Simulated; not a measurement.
A relaxation computed with an electronic-structure code, from input to last step.

```yaml
crystal:
  lattice:
    - [3.4928984101, 0.0, 0.0]
    - [-1.7464492051, 3.024938756, 0.0]
    - [0.0, 0.0, 6.050232161]
  atoms:
    - { symbol: Ti, position: [0.3333333333, 0.6666666667, 0.9846605567] }
    - { symbol: Se, position: [0.6666666667, 0.3333333333, 0.2563534643] }
    - { symbol: S, position: [0.0, 0.0, 0.758986969] }
basis:
  ecutwfc: 420
kpoints:
  mp_grid: { grid: [12, 12, 8] }
hamiltonian:
  xc: pbe
  dispersion: d3bj
scf:
  occupations: { method: gaussian, width: 0.1 }
output:
  forces: true
  stress: true
  eigenvalues: true
  write_density: true
  write_potential: true
  elf: true
  volumetric_format: npy
relax:
  adjacent_minimum: "off"
  f_tol: 0.01
  max_steps: 30
  cell: { stress_tol: 0.1, fix: [volume] }
```

```bash
dft run input.yaml --threads 1 --pin off --max-ram 2560MiB --backend cpu --events-out ev --progress --plain --runs-dir out
```

The calculation used DFT PBE+D3(BJ), scalar-relativistic, plane waves, PAW.

The volume is held at 1.1 times that of the relaxed cell.

Of 6 frames 5 are shown, positions in Å and forces in eV/Å; the SCF threshold varies from step to step. Steps run on the plane waves of an earlier cell, with a Pulay correction in the pressure. The basis is chosen afresh for the last frame, the zero of the energies, and at times for earlier ones too; energy and pressure step there, also at an unchanged geometry.

```xyz
3
Lattice="3.4929 0.0000 0.0000 -1.7464 3.0249 0.0000 0.0000 0.0000 6.0502" Properties=species:S:1:pos:R:3:forces:R:3 pbc="T T T" step=1 free_energy_over_end_meV_per_atom=5.92 pressure_GPa=-4.61
Ti    0.0000    2.0166    5.9574    0.0000    0.0000   -0.0093
Se    1.7464    1.0083    1.5510    0.0000    0.0000   -0.3728
S     0.0000    0.0000    4.5920    0.0000    0.0000    0.3821
3
Lattice="3.4739 0.0000 0.0000 -1.7370 3.0085 0.0000 0.0000 0.0000 6.1166" Properties=species:S:1:pos:R:3:forces:R:3 pbc="T T T" step=2 free_energy_over_end_meV_per_atom=2.76 pressure_GPa=-1.28
Ti    0.0000    2.0057    6.0349    0.0000    0.0000   -0.2527
Se    1.7370    1.0028    1.4985    0.0000    0.0000    0.3816
S     0.0000    0.0000    4.6998    0.0000    0.0000   -0.1288
3
Lattice="3.4660 0.0000 0.0000 -1.7330 3.0016 0.0000 0.0000 0.0000 6.1446" Properties=species:S:1:pos:R:3:forces:R:3 pbc="T T T" step=3 free_energy_over_end_meV_per_atom=0.07 pressure_GPa=-2.35
Ti    0.0000    2.0011    6.0541    0.0000    0.0000   -0.0583
Se    1.7330    1.0005    1.5294    0.0000    0.0000    0.0117
S     0.0000    0.0000    4.7057    0.0000    0.0000    0.0461
3
Lattice="3.4633 0.0000 0.0000 -1.7316 2.9993 0.0000 0.0000 0.0000 6.1542" Properties=species:S:1:pos:R:3:forces:R:3 pbc="T T T" step=4 free_energy_over_end_meV_per_atom=0.01 pressure_GPa=-2.23
Ti    0.0000    1.9995    6.0620    0.0000    0.0000   -0.0227
Se    1.7316    0.9998    1.5306    0.0000    0.0000    0.0042
S     0.0000    0.0000    4.7158    0.0000    0.0000    0.0188
3
Lattice="3.4631 0.0000 0.0000 -1.7315 2.9991 0.0000 0.0000 0.0000 6.1550" Properties=species:S:1:pos:R:3:forces:R:3 pbc="T T T" step=6 free_energy_over_end_meV_per_atom=0.00 pressure_GPa=-2.19
Ti    0.0000    1.9994    6.0616    0.0000    0.0000   -0.0008
Se    1.7315    0.9997    1.5306    0.0000    0.0000    0.0006
S     0.0000    0.0000    4.7177    0.0000    0.0000    0.0002
```

Time: 2.2 min on 1 thread of Arm Neoverse V1, with other jobs on the host, peak memory 0.5 GiB.